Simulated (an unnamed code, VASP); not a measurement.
## Cross-check of MoS2 between VASP and the unnamed code

One calculation is typed for both programs; each brings its own data sets. How far apart do they land? Of the first pair: The structure shown is the start of the unnamed-code relaxation below; VASP solves that cell, so the two are compared at the walk's first step.

Calculated with the unnamed code; plane waves, with VASP 6.6.1 beside it; PBE.

### 1. The starting structure

The cell holds 9 atoms: 6 S and 3 Mo. Cell: a = 3.169 Å, b = 3.169 Å, c = 31.454 Å, α = 90.0°, β = 90.0°, γ = 120.0°. It derives from MoS2. Vacuum lies along c.

### 2. The unnamed code: relaxation, PBE

The unnamed code runs on its default PAW (the set named soft_2) files.

The two programs are compared at the cell with which this relaxation starts, whose forces are those of its first step.

Input file input.yaml:

```yaml
crystal:
  lattice:
    - [3.169, 0.0, 0.0]
    - [-1.5845, 2.744434505, 0.0]
    - [0.0, 0.0, 31.454296]
  atoms:
    - { symbol: S, position: [0.333333333, 0.666666667, 0.745662723] }
    - { symbol: Mo, position: [0.666666667, 0.333333333, 0.695903288] }
    - { symbol: S, position: [0.333333333, 0.666666667, 0.646143853] }
    - { symbol: S, position: [0.666666667, 0.333333333, 0.549759435] }
    - { symbol: Mo, position: [0.333333333, 0.666666667, 0.5] }
    - { symbol: S, position: [0.666666667, 0.333333333, 0.450240565] }
    - { symbol: S, position: [0.333333333, 0.666666667, 0.353856147] }
    - { symbol: Mo, position: [0.666666667, 0.333333333, 0.304096712] }
    - { symbol: S, position: [0.333333333, 0.666666667, 0.254337277] }
kpoints:
  mp_grid: { grid: [12, 12, 1] }
scf:
  occupations: { method: fermi_dirac, width: 0.02 }
  n_extra_bands: 8
hamiltonian:
  xc: pbe
  pseudopotentials: { kind: paw }
output:
  forces: true
  write_potential: true
  volumetric_format: []
relax:
  f_tol: 0.01
  max_steps: 40
  cell: { fix: [c, alpha, beta] }
```

The run is started by

```bash
dft run input.yaml --threads 4 --pin off --max-ram 8192MiB --backend cpu --events-out ev --progress --plain --runs-dir out
```

Numbers of over 12 decimals in the logs are rounded to 6 here.

The program printed:

```text
scf.n_extra_bands = 8 over 39 filled bands (N_el = 78.0): the run solves 47 bands
Engine: dft, x86_64-unknown-linux-gnu
Pseudopotentials: kind: paw
Pseudopotential: S, paw, valence charge 6, recommended cutoff 420 eV (normal), S.paw
Pseudopotential: Mo, paw, valence charge 14, recommended cutoff 420 eV (normal), Mo.paw
Functional definition: PBE
  parameter kappa = 0.804
  parameter beta = 0.066725
  exchange = pbe_x(kappa = kappa, mu = beta*pi^2/3)
  correlation = pbe_c(beta = beta)
Crystal: 9 atoms, lattice volume = 273.562 Å³
Basis set: ecut = 420 eV, 5325 PW (Γ), exchange–correlation on 48×48×432 points (8 copies of the dense FFT grid, shifted against one another)
Bands: 47, of which v1, the nominal top of the filled ones, is band 39 counted from 1 (38 counted from 0)
Symmetry: 12 space group operations
Space group: P-6m2 (ITA 187), of the structure as read, at distance tolerance 6.5e-5 Å
k-points: 19 of 144 (time reversal used)
Non-local potential: S, projectors of the file, l = 0: 2, l = 1: 2, l = 2: 2
Non-local potential: Mo, projectors of the file, l = 0: 3, l = 1: 2, l = 2: 2, l = 3: 1
PAW form: soft (Blöchl's): semilocal exchange-correlation on the pseudo side does not see the compensation charge
PAW one-centre angular grid: S, 110 points (default); XC on 64 Gauss nodes
PAW one-centre angular grid: Mo, 590 points (default); XC on 64 Gauss nodes
Initial density: superposition of atomic densities (neutral atoms: chi_scale 0, normalization atom), corrected by the library's trained network
Initial wavefunctions: pseudopotential atomic-orbital guess
Functional: x = pbe(κ = 0.804, μ = 0.219515), c = pbe(β = 0.066725)
SCF iter   1: F=—  HF=-20288.341681 eV  |F-HF|=—  |Δ(HF+E_count)|=         —  Δρ=4.42e-3  dr2=9.69e-2  ethr=1.77e-3  ⟨swp⟩=8.0  Hψ=4217  notcnv=0
preconditioner: auto → Resta (q_TF=auto, 2.213 Å⁻¹)  ε∞=5.7  [insulator: Δε(μ)=1.033 eV  Ē_g=7.636 eV  σ=0.020 eV  W_gap=1.00  n_scr=22 (ndim 8)  ℏωp=16.5 eV  f_vac=0.409  D(μ)=0.00/eV (n_scr^D=0)  ε∞_Penn≈5.7  vacuum switching on, ρ_ref=4.2e-3 e/Å³]
SCF iter   2: F=—  HF=-20288.348660 eV  |F-HF|=—  |Δ(HF+E_count)|=   6.98e-3  Δρ=2.52e-3  dr2=1.29e-2  ethr=1.24e-4  ⟨swp⟩=3.1  Hψ=1501  notcnv=0  defer=31
SCF iter   3: F=—  HF=-20288.352350 eV  |F-HF|=—  |Δ(HF+E_count)|=   3.69e-3  Δρ=1.47e-3  dr2=2.19e-3  ethr=1.65e-5  ⟨swp⟩=2.3  Hψ=1344  notcnv=0  defer=31
SCF iter   4: F=—  HF=-20288.355068 eV  |F-HF|=—  |Δ(HF+E_count)|=   2.72e-3  Δρ=4.69e-4  dr2=4.09e-4  ethr=2.80e-6  ⟨swp⟩=2.3  Hψ=1388  notcnv=0  defer=31
SCF iter   5: F=—  HF=-20288.355294 eV  |F-HF|=—  |Δ(HF+E_count)|=   2.26e-4  Δρ=8.90e-5  dr2=2.37e-5  ethr=5.25e-7  ⟨swp⟩=2.2  Hψ=1389  notcnv=0  defer=31
SCF iter   6: F=—  HF=-20288.355307 eV  |F-HF|=—  |Δ(HF+E_count)|=   1.37e-5  Δρ=2.34e-5  dr2=3.56e-6  ethr=3.04e-8  ⟨swp⟩=2.7  Hψ=1759  notcnv=0  defer=31
SCF iter   7: F=—  HF=-20288.355307 eV  |F-HF|=—  |Δ(HF+E_count)|=   1.34e-7  Δρ=7.54e-6  dr2=3.65e-7  ethr=4.57e-9  ⟨swp⟩=2.1  Hψ=1300  notcnv=0  defer=31
SCF iter   8: F=-20288.355307 eV  HF=-20288.355307 eV  |F-HF|=1.28e-8  |Δ(HF+E_count)|=   2.14e-8  Δρ=2.25e-6  dr2=3.09e-8  ethr=1.28e-10  ⟨swp⟩=11.1  Hψ=7049  notcnv=0
SCF 1 converged in 8 iterations: F = -20288.355307 eV  dr2 = 3.09e-8
  greatest PAW one-centre occupation: 0.998 electrons in one spin orbital (limit 2), on the Mo atom at site 4 (counted from 0), in its partial waves of l = 0
relax step   1: F+E_penalty+E_count = -20288.35530747 eV  Δ(F+E_penalty+E_count) = +0.000e0 eV  max|allowed force component| = 6.472e-2 eV/Å  Δτ_max = 0.0000 Å  P = +1.005 GPa  Ω = 273.562 Å³  fix = [c, alpha, beta]  reactions: c +0.978 GPa  (8 SCF iters, dr2 threshold 1.00e-7 eV, accepted)
[...]
relax step  10: F+E_penalty+E_count = -20288.45713201 eV  Δ(F+E_penalty+E_count) = -8.040e-7 eV  max|allowed force component| = 6.559e-4 eV/Å  Δτ_max = 0.0131 Å  P = -0.001 GPa  Ω = 276.331 Å³  energy of the carried Pulay correction = -1.835e-4 eV  fix = [c, alpha, beta]  reactions: c +0.003 GPa  (11 SCF iters, accepted)
[...]
relax step  11: F+E_penalty+E_count = -20288.45730855 eV  Δ(F+E_penalty+E_count) = -1.765e-4 eV  max|allowed force component| = 6.320e-4 eV/Å  Δτ_max = 0.0000 Å  P = -0.001 GPa  Ω = 276.331 Å³  fix = [c, alpha, beta]  reactions: c +0.004 GPa  stress off target by 3.31e-3 GPa on what of the cell is left free  SCF on the basis re-selected at this cell (its energy is not comparable with the rows above)  (6 SCF iters)
basis re-selected at this cell: Δ(F+E_penalty+E_count) = -1.765e-4 eV, ΔP = -0.000 GPa vs the last step (what re-selecting the basis moved, of the pressure what is left beyond the Pulay correction that the steps carried, after the strain that the cell walked since its last selection, with what the two solves' SCF thresholds leave and, on support functions, any second-order correction that the steps lacked; it is no m [...]
WARN: The output density's exchange-correlation potential varies sharply where the density is thin. Do not read a vacuum level from v_tot or v_xc, or from such a field of the output density. On a cell that repeats whose density bears no net charge and no dipole along the vacuum's axis use v_es (v_loc + v_h of the components); under efield.dipole_correction with no amplitude use v_es + v_field, which holds any externa [...]
SCF converged after 6 iterations
Free energy (F): -20288.457309 eV
Harris-Foulkes:  -20288.457309 eV  (|F-HF|=8.08e-10)
Internal energy: -20288.457309 eV  (E = F + TS)
E sigma→0 (E₀):  -20288.457309 eV
Fermi energy:    4.358013 eV
--- Per-component energies (eV) ---
  E_band       = -994.219257
  E_kinetic    = 1964.685515
  E_local      = -42519.441712  (includes V_loc(G=0)·N_el)
  E_nonlocal   = 597.190885
  E_hartree    = 20318.106430
  E_xc         = -1134.129564
  E_vxc        = -1213.062767  (∫ρ·V_xc dr)
  E_paw        = -13204.411648  (= ΣΔE_a)
  E_vpaw       = -459.803707  (= ΣTr[D̂ρ^β])
  E_aug_tail   = 0.000129  (compensation charges beyond the density's cutoff)
  E_ewald      = 13689.542656
  E_smearing   = -0.000000  (= −TS)
  E_closure    = -0.000000  (closes the sum)
  Σ components = -20288.457309   (vs F -20288.457309, Δ=0.00e0)
--- Forces (eV/Å), atoms counted from 1 ---
  atom   1  S     -0.00000000     0.00000000     0.00062680
  atom   2  Mo     0.00000000     0.00000000     0.00001198
  atom   3  S      0.00000000     0.00000000    -0.00063202
  atom   4  S      0.00000000    -0.00000000     0.00060907
  atom   5  Mo     0.00000000    -0.00000000     0.00000000
  atom   6  S     -0.00000000    -0.00000000    -0.00060907
  atom   7  S      0.00000000     0.00000000     0.00063202
  atom   8  Mo     0.00000000     0.00000000    -0.00001198
  atom   9  S     -0.00000000     0.00000000    -0.00062680
  max |Σ_I F_I| component: 1.11e-16 eV/Å
--- Stress (GPa, compression-positive) ---
       -0.003314       0.000000       0.000000
        0.000000      -0.003314       0.000000
        0.000000       0.000000       0.003510
  P = ⅓ Tr σ = -0.0010 GPa (-0.010 kbar)
--- Band table (eV; the first three rows and the last of 19) ---
  k-point 0: bands = [... 35 lower, 1.9649, 3.3459, 3.4919, 3.6257, 6.2215, 6.2215, 6.2223, 6.2223, ... 4 higher]
  k-point 1: bands = [... 35 lower, 2.4029, 3.3133, 3.4373, 3.5470, 6.0800, 6.0876, 6.0993, 6.1690, ... 4 higher]
  k-point 2: bands = [... 35 lower, 2.4926, 3.1288, 3.1935, 3.2471, 5.6769, 5.7611, 5.8627, 6.0040, ... 4 higher]
  k-point 18: bands = [... 35 lower, 1.3294, 3.4424, 3.4497, 3.4568, 5.1238, 5.1239, 5.1239, 6.4607, ... 4 higher]
--- Relaxed structure (10 steps of the walk, 10 accepted, 1 SCFs on fresh bases) ---
  F+E_penalty+E_count = -20288.45730855 eV   max|allowed force component| = 6.320e-4 eV/Å   (the final SCF, on the basis selected at the relaxed cell)
  cell:  # Å, volume = 276.3307 Å³
    - [3.184999, 0.0, 0.0]
    - [-1.592500, 2.758290, 0.0]
    - [0.0, 0.0, 31.454296]
  atoms:
    - { symbol: S, position: [0.333333, 0.666667, 0.785008] }
    - { symbol: Mo, position: [0.666667, 0.333333, 0.735331] }
    - { symbol: S, position: [0.333333, 0.666667, 0.685652] }
    - { symbol: S, position: [0.666667, 0.333333, 0.549679] }
    - { symbol: Mo, position: [0.333333, 0.666667, 0.500000] }
    - { symbol: S, position: [0.666667, 0.333333, 0.450321] }
    - { symbol: S, position: [0.333333, 0.666667, 0.314348] }
    - { symbol: Mo, position: [0.666667, 0.333333, 0.264669] }
    - { symbol: S, position: [0.333333, 0.666667, 0.214992] }
```

Run time: 79 s. Hardware: 4 threads of Intel Xeon at 2.70GHz, shared host; peak memory 0.78 GiB.

Reading the cycles: dr2 is the Hartree energy of the density residual (eV), the measure of convergence; HF is the Harris–Foulkes estimate of the energy, which meets the free energy F at convergence.

### 3. VASP: single point, PBE, start cell, pair 1

The same cell, functional, mesh and smearing now go to VASP, with its own data sets.

Lines of VASP's logs that name or quote its potential files are left out.

Input file INCAR:

```
SYSTEM = MoS2
PREC = Accurate
ENCUT = 400
EDIFF = 1E-06
NELM = 120
ISMEAR = -1
SIGMA = 0.02
LREAL = .FALSE.
ALGO = Normal
GGA = PE
NBANDS = 48
LASPH = .TRUE.
LORBIT = 11
LWAVE = .FALSE.
LCHARG = .FALSE.
ISIF = 2
GGA_COMPAT = .FALSE.
EFERMI = MIDGAP
KPAR = 2
```

Input file POSCAR:

```
MoS2
1.0
    3.1690000000      0.0000000000      0.0000000000
   -1.5845000000      2.7444350000      0.0000000000
    0.0000000000      0.0000000000     31.4542960000
S Mo
6 3
Direct
    0.3333333941      0.6666667881      0.7456627228
    0.3333333941      0.6666667881      0.6461438527
    0.6666667274      0.3333334548      0.5497594351
    0.6666667274      0.3333334548      0.4502405649
    0.3333333941      0.6666667881      0.3538561473
    0.3333333941      0.6666667881      0.2543372772
    0.6666667274      0.3333334548      0.6959032877
    0.3333333941      0.6666667881      0.5000000000
    0.6666667274      0.3333334548      0.3040967123
```

Input file KPOINTS:

```
Automatic mesh
0
Gamma
12 12 1
0 0 0
```

The projector-augmented-wave data sets are S and Mo_sv (PBE family, release 64).

The run is started by

```bash
mpirun -np 2 vasp_std
```

The program printed:

```text
[banner, memory and clock lines left out]
running    2 mpi-ranks, on    1 nodes
 distrk:  each k-point on    1 cores,    2 groups
 distr:  one band on    1 cores,    1 groups

 POSCAR found type information on POSCAR S Mo
 POSCAR found :  2 types and       9 ions
 LDA part: xc-table for (Slater+PW92), standard interpolation
 POSCAR, INCAR and KPOINTS ok, starting setup
 FFT: planning ... GRIDC
 FFT: planning ... GRID_SOFT
 FFT: planning ... GRID
 WAVECAR not read
 entering main loop
       N       E                     dE             d eps       ncg     rms          rms(c)
DAV:   1     0.568207435923E+03    0.56821E+03   -0.38574E+04  2336   0.118E+03
DAV:   2    -0.290105536235E+02   -0.59722E+03   -0.57899E+03  2208   0.322E+02
DAV:   3    -0.683108011986E+02   -0.39300E+02   -0.38580E+02  2256   0.731E+01
DAV:   4    -0.698670651427E+02   -0.15563E+01   -0.15485E+01  2432   0.138E+01
DAV:   5    -0.699117448461E+02   -0.44680E-01   -0.44630E-01  2344   0.231E+00    0.414E+01
DAV:   6    -0.666347984859E+02    0.32769E+01   -0.29596E+01  2024   0.246E+01    0.161E+01
DAV:   7    -0.661119533329E+02    0.52285E+00   -0.13644E+01  2080   0.167E+01    0.101E+01
DAV:   8    -0.654496040051E+02    0.66235E+00   -0.25865E+00  2232   0.765E+00    0.350E+00
DAV:  10    -0.654550925780E+02    0.24908E-01   -0.11051E-01  2192   0.161E+00    0.479E-01
DAV:  11    -0.654549563180E+02    0.13626E-03   -0.67861E-03  2432   0.362E-01    0.234E-01
DAV:  12    -0.654546122927E+02    0.34403E-03   -0.83196E-04  2288   0.127E-01    0.122E-01
DAV:  13    -0.654545815019E+02    0.30791E-04   -0.11602E-04  2376   0.454E-02    0.933E-02
DAV:  14    -0.654545451057E+02    0.36396E-04   -0.12269E-04  2184   0.431E-02    0.412E-02
DAV:  15    -0.654545910681E+02   -0.45962E-04   -0.11456E-04  2168   0.387E-02    0.204E-02
DAV:  16    -0.654546740166E+02   -0.82949E-04   -0.22654E-05  2096   0.161E-02    0.169E-02
DAV:  17    -0.654547293271E+02   -0.55311E-04   -0.10894E-05  1992   0.124E-02    0.111E-02
DAV:  18    -0.654547608226E+02   -0.31495E-04   -0.30158E-06  1920   0.503E-03    0.811E-03
DAV:  19    -0.654547840065E+02   -0.23184E-04   -0.11057E-06  1456   0.298E-03    0.420E-03
DAV:  20    -0.654548030376E+02   -0.19031E-04   -0.20424E-06  1552   0.368E-03    0.179E-03
DAV:  21    -0.654548122604E+02   -0.92228E-05   -0.19477E-07  1344   0.163E-03    0.133E-03
DAV:  22    -0.654548200737E+02   -0.78133E-05   -0.46313E-07  1392   0.115E-03    0.719E-04
DAV:  23    -0.654548254794E+02   -0.54057E-05   -0.12475E-07  1272   0.723E-04    0.497E-04
DAV:  24    -0.654548303003E+02   -0.48210E-05   -0.19192E-07  1304   0.720E-04    0.295E-04
DAV:  25    -0.654548309533E+02   -0.65292E-06   -0.15206E-08  1128   0.320E-04
   1 F= -.65454831E+02 E0= -.65454831E+02  d E =-.651408E-13
```

(Continued in part 2 of 2.)

[Lines on the potential files, build, host, timing and source positions are cut from VASP's logs without a mark.]

[Logs are printed without paths, hosts, clocks, repeated set-up lines and the standing remarks that a program may print on its own settings, such as how far it seeks lower states.]

[Hosts, paths, dates, database ids (printed as entryN), source tags and the programs' standing remarks are cut or masked in the printed files.]

[VASP runs that did not converge can be left out without a line of their own.]
